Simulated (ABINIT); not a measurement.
Cu3N:

```
Cu N
1.0
     3.80700    0.00000    0.00000
     0.00000    3.80700    0.00000
     0.00000    0.00000    3.80700
Cu N
3 1
Direct
  0.00000 0.00000 0.50000
  0.00000 0.50000 0.00000
  0.50000 0.00000 0.00000
  0.00000 0.00000 0.00000
```

Base run:

| Quantity | Value |
| --- | --- |
| Program | ABINIT 10.8.3 (patched build) |
| Functional | PBE |
| Potentials or basis | JTH PAW PBE v2.0 |
| Cutoff | 680 eV |
| k mesh | 6 × 6 × 6 |
| Occupations | fermi-dirac, width 0.05 eV |
| Spin | no spin polarisation |

Its results: band gap on the k mesh 0.15 eV, indirect (least direct gap 0.69 eV).

**Question.** The run is repeated on the same cell with these changes: k mesh from 6 × 6 × 6 to 3 × 3 × 3. What comes out?

**Answer.** Band gap on the k mesh 1.62 eV, indirect (least direct gap 2.79 eV).

Caveats: some runs use coarse meshes; an odd mesh through Γ misses points on the zone boundary, where band edges often lie (some runs).

Cost: of two timed runs behind this (PBE single point; inputs of 4 atoms), the shorter took 22 s of wall time and the longer 92 s, on one thread of Arm Neoverse V1. Launch command: `abinit run.abi > log 2>&1`. The hosts were shared, so the times are rough.
